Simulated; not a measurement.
## TaP: projected DOS by orbital

```xyz
4
Lattice="-1.6650 1.6650 5.6950 1.6650 -1.6650 5.6950 1.6650 1.6650 -5.6950" Properties=species:S:1:pos:R:3 pbc="T T T"
Ta    0.0000    0.0000    0.0000
Ta    0.0000    1.6650    2.8475
P     0.0000    0.0000    5.6950
P     1.6650    0.0000    2.8475
```

Atoms are numbered in the order listed.

The geometry is COD entry 9008974, unchecked; take it as a test cell.

Spin–orbit coupling is left out, though it moves levels of the heavy atoms by tenths of an eV or more.

Level of theory: DFT, PBEsol, all-electron LAPW, scalar-relativistic.

Numerical set-up: a Γ-centred 17×17×17 k mesh, Fermi–Dirac smearing of 0.05 eV, basis error target 1 meV/atom, no spin polarisation.

States per eV for one atom of each kind, in 0.4 eV bins named by their centres, from the Fermi level, projected on a minimal set of Löwdin-orthogonalised atomic shells; orbitals are real harmonics on the Cartesian axes, equal curves share a column, and empty bins are left out, as is all above 6.6 eV, near the top of the computed bands.

Ta1 5d:

```
# E all dz2 dxz=dyz dx2-y2 dxy
-13.5 0.01 0.01 0.00 0.00 0.00
-13.1 0.01 0.01 0.00 0.00 0.00
-12.7 0.03 0.02 0.00 0.00 0.01
-12.3 0.05 0.03 0.00 0.00 0.02
-11.9 0.17 0.04 0.01 0.00 0.12
-11.5 0.32 0.04 0.01 0.00 0.26
-11.1 0.20 0.04 0.01 0.00 0.14
-10.7 0.10 0.02 0.00 0.00 0.06
-10.3 0.03 0.01 0.00 0.00 0.01
-7.9 0.03 0.00 0.00 0.02 0.00
-7.5 0.07 0.01 0.01 0.05 0.00
-7.1 0.13 0.02 0.01 0.07 0.01
-6.7 0.17 0.02 0.02 0.08 0.03
-6.3 0.29 0.02 0.05 0.09 0.09
-5.9 0.26 0.03 0.04 0.06 0.09
-5.5 0.53 0.09 0.14 0.08 0.08
-5.1 0.49 0.08 0.08 0.08 0.17
-4.7 0.69 0.10 0.06 0.15 0.32
-4.3 1.01 0.14 0.05 0.39 0.38
-3.9 0.67 0.06 0.04 0.35 0.18
-3.5 0.32 0.04 0.05 0.08 0.11
-3.1 0.34 0.06 0.09 0.04 0.07
-2.7 0.40 0.07 0.12 0.03 0.05
-2.3 0.40 0.09 0.12 0.02 0.04
-1.9 0.61 0.22 0.17 0.02 0.03
-1.5 0.84 0.29 0.25 0.02 0.02
-1.1 0.98 0.32 0.29 0.05 0.02
-0.7 0.82 0.16 0.29 0.05 0.01
-0.3 0.73 0.03 0.28 0.09 0.04
0.1 0.69 0.05 0.22 0.13 0.06
0.5 0.67 0.06 0.21 0.15 0.04
0.9 0.55 0.07 0.13 0.18 0.05
1.3 0.67 0.11 0.14 0.21 0.06
1.7 0.92 0.18 0.20 0.25 0.07
2.1 1.26 0.35 0.27 0.27 0.10
2.5 2.10 0.55 0.46 0.51 0.11
2.9 1.34 0.29 0.26 0.43 0.10
3.3 1.04 0.18 0.18 0.40 0.10
3.7 0.81 0.19 0.15 0.21 0.11
4.1 0.71 0.20 0.17 0.07 0.10
4.5 0.38 0.10 0.07 0.04 0.09
4.9 0.22 0.03 0.04 0.03 0.09
5.3 0.22 0.01 0.02 0.02 0.14
5.7 0.21 0.01 0.02 0.02 0.13
6.1 0.17 0.01 0.02 0.02 0.10
6.5 0.16 0.02 0.02 0.01 0.09
```

P3 3p:

```
# E all pz px=py
-13.5 0.01 0.00 0.00
-13.1 0.01 0.00 0.00
-12.7 0.02 0.01 0.01
-12.3 0.03 0.01 0.01
-11.9 0.04 0.01 0.01
-11.5 0.04 0.02 0.01
-11.1 0.03 0.01 0.01
-10.7 0.01 0.01 0.00
-10.3 0.01 0.00 0.00
-7.9 0.08 0.01 0.03
-7.5 0.15 0.01 0.07
-7.1 0.24 0.03 0.11
-6.7 0.32 0.06 0.13
-6.3 0.61 0.20 0.21
-5.9 0.58 0.23 0.18
-5.5 0.76 0.42 0.17
-5.1 0.65 0.26 0.20
-4.7 0.87 0.20 0.34
-4.3 1.33 0.13 0.60
-3.9 0.68 0.06 0.31
-3.5 0.31 0.12 0.10
-3.1 0.30 0.17 0.06
-2.7 0.30 0.19 0.05
-2.3 0.22 0.14 0.04
-1.9 0.13 0.06 0.04
-1.5 0.11 0.04 0.03
-1.1 0.19 0.07 0.06
-0.7 0.13 0.03 0.05
-0.3 0.14 0.03 0.06
0.1 0.29 0.12 0.09
0.5 0.24 0.11 0.06
0.9 0.22 0.10 0.06
1.3 0.24 0.12 0.06
1.7 0.28 0.16 0.06
2.1 0.31 0.18 0.07
2.5 0.44 0.29 0.07
2.9 0.42 0.28 0.07
3.3 0.48 0.34 0.07
3.7 0.36 0.21 0.08
4.1 0.34 0.21 0.07
4.5 0.19 0.07 0.06
4.9 0.15 0.04 0.05
5.3 0.13 0.03 0.05
5.7 0.11 0.02 0.05
6.1 0.11 0.01 0.05
6.5 0.11 0.02 0.04
```

Ta1 6s:

```
# E all
-13.9 0.04
-13.5 0.07
-13.1 0.09
-12.7 0.10
-12.3 0.11
-11.9 0.11
-11.5 0.08
-11.1 0.04
-10.7 0.02
-10.3 0.01
-7.9 0.03
-7.5 0.04
-7.1 0.06
-6.7 0.06
-6.3 0.09
-5.9 0.07
-5.5 0.05
-5.1 0.03
-4.7 0.02
-4.3 0.02
-3.9 0.01
-3.1 0.01
-2.7 0.01
-2.3 0.02
-1.9 0.04
-1.5 0.05
-1.1 0.08
-0.7 0.05
-0.3 0.02
0.1 0.02
0.5 0.02
0.9 0.02
1.3 0.04
1.7 0.05
2.1 0.12
2.5 0.19
2.9 0.15
3.3 0.12
3.7 0.13
4.1 0.20
4.5 0.16
4.9 0.08
5.3 0.05
5.7 0.06
6.1 0.07
6.5 0.08
```

P3 3s:

```
# E all
-13.9 0.04
-13.5 0.08
-13.1 0.12
-12.7 0.17
-12.3 0.26
-11.9 0.50
-11.5 0.81
-11.1 0.61
-10.7 0.34
-10.3 0.19
-7.9 0.01
-7.5 0.01
-7.1 0.02
-6.7 0.03
-6.3 0.03
-5.9 0.03
-5.5 0.04
-5.1 0.03
-4.7 0.03
-4.3 0.03
-3.9 0.01
-3.5 0.02
-3.1 0.03
-2.7 0.03
-2.3 0.02
-1.9 0.01
-1.5 0.01
-1.1 0.01
-0.7 0.01
-0.3 0.02
0.1 0.02
0.5 0.02
0.9 0.02
1.3 0.03
1.7 0.04
2.1 0.05
2.5 0.08
2.9 0.06
3.3 0.05
3.7 0.06
4.1 0.06
4.5 0.04
4.9 0.04
5.3 0.07
5.7 0.08
6.1 0.07
6.5 0.07
```

Cost: the run behind this (4 atoms in its input) took 18 min (wall time) on one thread of Intel Xeon at 2.5 GHz (Skylake/Cascade Lake), with a peak memory of 3.4 GiB. Command: `dft run input.yaml --threads 1 --pin off --max-ram 4096MiB --backend cpu --events-out ev --progress --plain --runs-dir out`. The host was shared with other jobs. The program was a development build.
